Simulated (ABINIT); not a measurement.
# TiPd (Pm-3m) in ABINIT: optical spectrum with PBEsol

Aim: the optical spectrum of TiPd with PBEsol.

All numbers are computed with ABINIT 10.8.3 (patched build); they aren't measurements. Logs are shortened: lines on timing, memory, paths and dates and some standing lists are left out, and cuts for length are marked. The log counts tension as positive stress, the text compression.

## Step 1: The structure

It takes space group Pm-3m (No. 221, cubic). Conventional cell: a = 3.180 Å, b = 3.180 Å, c = 3.180 Å, α = 90.00°, β = 90.00°, γ = 90.00°. Pd (site symmetry m-3m) has 8 Ti at 2.75 Å as nearest neighbours. Around Ti (site symmetry m-3m) lie 8 Pd at 2.75 Å.

## Step 2: Optical spectrum, PBEsol

Input file run.abi:

```
# Datasets
ndtset 3

# Pseudopotentials
pp_dirpath "./"
pseudos "Pd.upf, Ti.upf"

# Structure
acell 3*1.0
rprim
     6.0093290763     0.0000000000     0.0000000000
     0.0000000000     6.0093290763     0.0000000000
     0.0000000000     0.0000000000     6.0093290763
ntypat 2
znucl 46 22
natom 2
typat 1 2
xred
            0.0            0.0            0.0
            1/2            1/2            1/2

# Plane-wave basis
ecut 38.0

# k points
ngkpt 12 12 12
nshiftk 1
shiftk 0.5 0.5 0.5
istwfk *1

# Exchange and correlation
ixc -116133

# Bands and occupations
occopt 4
tsmear 0.00367493

# SCF cycle
nstep 80

# Output
iomode 3
prteig 0
prtebands 0

# Dataset 1: ground state
nband1 19
tolvrs1 1.0e-12
prtden1 1
prtwf1 0
kptopt1 1

# Dataset 2: empty bands at fixed density
iscf2 -3
getden2 1
nband2 27
nbdbuf2 4
tolwfr2 1.0e-12
nstep2 120
prtden2 0
kptopt2 1

# Dataset 3: wave functions and velocity matrix elements in the full zone
optdriver3 8
wfk_task3 "wfk_optics_fullbz"
getwfk3 2
nband3 23
kptopt3 1
prtevk3 1
inclvkb3 2
```

Input file optic.abi:

```
&FILES
 ddkfile_1 = 'runo_DS3_1_EVK.nc',
 ddkfile_2 = 'runo_DS3_2_EVK.nc',
 ddkfile_3 = 'runo_DS3_3_EVK.nc',
 wfkfile = 'runo_DS3_WFK.nc'
/
&PARAMETERS
 broadening = 0.005512,
 domega = 0.002,
 maxomega = 0.8,
 scissor = 0.000000,
 tolerance = 0.002
/
&COMPUTATIONS
 num_lin_comp = 1,
 lin_comp = 11,
 num_nonlin_comp = 0
/
```

Potentials or basis: PseudoDojo NC SR PBEsol v0.4.1 standard.

Launch:

```bash
abinit run.abi > log 2>&1
optic optic.abi > optic.log 2>&1
```

run.abo:

```text
.Version 10.8.3 of ABINIT
 DATASET    1 : space group Pm -3 m (#221); Bravais cP (primitive cubic)
================================================================================
 Values of the parameters that define the memory need for DATASET  1.
     intxc =       0    ionmov =       0      iscf =       7    lmnmax =       6
     lnmax =       6     mgfft =      36  mpssoang =       3    mqgrid =    3001
     natom =       2  nloc_mem =       1    nspden =       1   nspinor =       1
    nsppol =       1      nsym =      48    n1xccc =    2501    ntypat =       2
    occopt =       4   xclevel =       2
       mpw =        2451          nfft =       46656          nkpt =          56
================================================================================
================================================================================
[... 13 lines left out ...]
 DATASET    3 : space group Pm -3 m (#221); Bravais cP (primitive cubic)
================================================================================
 Values of the parameters that define the memory need for DATASET  3.
     intxc =       0    ionmov =       0      iscf =       7    lmnmax =       6
     lnmax =       6     mgfft =      36  mpssoang =       3    mqgrid =    3001
     natom =       2  nloc_mem =       1    nspden =       1   nspinor =       1
    nsppol =       1      nsym =      48    n1xccc =    2501    ntypat =       2
    occopt =       4   xclevel =       2
       mpw =        2451          nfft =       46656          nkpt =          56
================================================================================
================================================================================

--------------------------------------------------------------------------------
------------- Echo of variables that govern the present computation ------------
--------------------------------------------------------------------------------
 -outvars: echo values of preprocessed input variables --------
            acell      1.0000000000E+00  1.0000000000E+00  1.0000000000E+00 Bohr
              amu      1.06420000E+02  4.78800000E+01
             ecut      3.80000000E+01 Hartree
           getden1          0
           getden2          1
           getden3          0
           getwfk1          0
           getwfk2          0
           getwfk3          2
             iscf1          7
             iscf2         -3
             iscf3          7
              ixc     -116133
           jdtset        1    2    3
                       outvar_i_n : Printing only first  50 k-points.
         kptrlatt       12    0    0      0   12    0      0    0   12
          kptrlen      7.21119489E+01
            natom           2
            nband1         19
            nband2         27
            nband3         23
           nbdbuf1          0
           nbdbuf2          4
           nbdbuf3          0
           ndtset           3
            ngfft          36      36      36
             nkpt          56
            nstep1         80
            nstep2        120
            nstep3         80
             nsym          48
[... 311 lines left out ...]
   0.49977    0.50515    0.50515    0.71933    0.71933    0.72223    0.98623    0.98623
   1.05683    1.07914    1.07914
      occupation numbers for kpt#   1
   2.00000    2.00000    2.00000    2.00000    2.00000    2.00000    2.00000    2.00000
   2.00000    2.00000    2.00000    2.00000    2.00000    2.00000    0.00000    0.00000
   0.00000    0.00000    0.00000    0.00000    0.00000    0.00000    0.00000    0.00000
   0.00000    0.00000    0.00000
 prteigrs : prtvol=0 or 1, do not print more k-points.

--- !EnergyTerms
iteration_state     : {dtset: 2, }
comment             : Components of total free energy in Hartree
kinetic             :  6.86251803998925E+01
hartree             :  4.06768275780253E+01
xc                  : -2.90897505440849E+01
Ewald energy        : -1.39307694602065E+02
psp_core            :  5.65992041450655E+00
local_psp           : -1.42423178676851E+02
non_local_psp       :  1.66210174151277E+00
internal            : -1.94196593689064E+02
'-kT*entropy'       :  6.93142919911776E-06
total_energy        : -1.94196586757635E+02
...

--- !EnergyTermsDC
iteration_state     : {dtset: 2, }
comment             : '"Double-counting" decomposition of free energy'
band_energy         : -1.78814883243775E+01
Ewald energy        : -1.39307694602065E+02
psp_core            :  5.65992041450655E+00
xc_dc               : -4.26673309422465E+01
internal            : -1.94196593454183E+02
'-kT*entropy'       :  6.93142919911776E-06
total_energy_dc     : -1.94196586522754E+02
...

================================================================================
== DATASET  3 ==================================================================

--- !DatasetInfo
iteration_state: {dtset: 3, }
dimensions: {natom: 2, nkpt: 56, mband: 23, nsppol: 1, nspinor: 1, nspden: 1, mpw: 2451, }
cutoff_energies: {ecut:  38.0, pawecutdg:  -1.0, }
electrons: {nelect:   3.00000000E+01, charge:   0.00000000E+00, occopt:   4.00000000E+00, tsmear:   3.67493000E-03, }
meta: {optdriver: 8, wfk_task: 7, }
...

 mkfilename : getwfk/=0, take file _WFK from output of DATASET   2.

--------------------------------------------------------------------------------

 Computation of velocity matrix elements (DDK)

 Parameters extracted from the Abinit header:
    ecut:     38.0
    nkpt:    1728
    mband:   27
    nsppol:  1
    nspinor: 1
    useylm:  0
    inclvkb: 2
    bmin: 1, bmax: 27
    Computing diagonal and off-diagonal matrix elements
    Between band index bmin: 1, bmax: 27

== END DATASET(S) ==============================================================
================================================================================

 -outvars: echo values of variables after computation  --------
            acell      1.0000000000E+00  1.0000000000E+00  1.0000000000E+00 Bohr
           etotal1    -1.9419658652E+02
           etotal2    -1.9419658652E+02
           etotal3     0.0000000000E+00
            fcart1    -0.0000000000E+00 -0.0000000000E+00 -0.0000000000E+00
                      -0.0000000000E+00 -0.0000000000E+00 -0.0000000000E+00
            fcart3     0.0000000000E+00  0.0000000000E+00  0.0000000000E+00
                       0.0000000000E+00  0.0000000000E+00  0.0000000000E+00
            rprim      6.0093290763E+00  0.0000000000E+00  0.0000000000E+00
                       0.0000000000E+00  6.0093290763E+00  0.0000000000E+00
                       0.0000000000E+00  0.0000000000E+00  6.0093290763E+00
           strten1     2.4878318698E-04  2.4878318698E-04  2.4878318698E-04
                       0.0000000000E+00  0.0000000000E+00  0.0000000000E+00
           strten3     0.0000000000E+00  0.0000000000E+00  0.0000000000E+00
                       0.0000000000E+00  0.0000000000E+00  0.0000000000E+00
           xangst      0.0000000000E+00  0.0000000000E+00  0.0000000000E+00
                       1.5899999989E+00  1.5899999989E+00  1.5899999989E+00
             xred      0.0000000000E+00  0.0000000000E+00  0.0000000000E+00
                       5.0000000000E-01  5.0000000000E-01  5.0000000000E-01
 Calculation completed.
```

optic_0001_0001-linopt.out:

```text
#calculated the component:  1  1  of dielectric function
 #broadening:    0.000000E+00    5.512000E-03
 #scissors shift:    0.000000E+00
 #energy window:    1.119725E+02eV    4.114913E+00Ha
 # Energy(eV)         Im(eps(w))
    2.721139E-01    6.258533E+01
    8.163416E-01    2.878000E+01
    1.360569E+00    1.011681E+01
    1.904797E+00    8.735777E+00
    2.449025E+00    1.005337E+01
    2.993252E+00    9.268404E+00
[... 32 lines left out ...]
    2.095277E+01    9.139454E-01
    2.149700E+01    8.288265E-01
[... 169 lines left out ...]
    1.904797E+00    3.420858E-01
    2.449025E+00    3.638090E-01
    2.993252E+00    3.787097E-01
[... 32 lines left out ...]
    2.095277E+01    1.650503E-01
    2.149700E+01    2.101077E-01
 # Energy(eV)         absorption coeff (in 10^6 m-1) = omega Im(eps) / c n(eps)
    1.632683E-01    7.870684E+00
    7.074960E-01    2.493762E+01
    1.251724E+00    3.293549E+01
    1.795951E+00    2.480388E+01
    2.340179E+00    3.794198E+01
    2.884407E+00    3.385658E+01
[... 32 lines left out ...]
    2.084392E+01    1.405399E+02
    2.138815E+01    1.472213E+02
```

It took 3.4 min on 1 thread of Intel Xeon 6975P-C (Granite Rapids), shared host; peak memory 1.9 GiB.

What came out:

* Free energy: -5284.3583 eV
* Pressure: -7.3 GPa

Dielectric function (mean over the directions given):
```csv
energy (eV),real part,imaginary part
0.33,25.79,54.77
1.31,1.11,11.38
2.29,10.03,10.69
3.37,13.48,15.71
4.35,-5.41,13.56
5.44,-4.95,6.97
6.42,-3.32,3.51
7.51,-0.09,3.07
8.49,-1.38,2.65
9.58,-0.78,1.32
10.56,-0.26,1.50
11.65,0.07,1.83
12.63,0.10,1.45
13.71,0.21,1.68
14.69,0.23,1.39
15.78,0.11,1.28
16.76,0.52,1.14
17.85,0.39,1.36
18.83,0.00,1.13
19.92,0.02,1.07
```

Caveat: the intraband (Drude) term is left out; spectra need much finer meshes, so this one isn't converged; independent-particle spectra lack excitons.
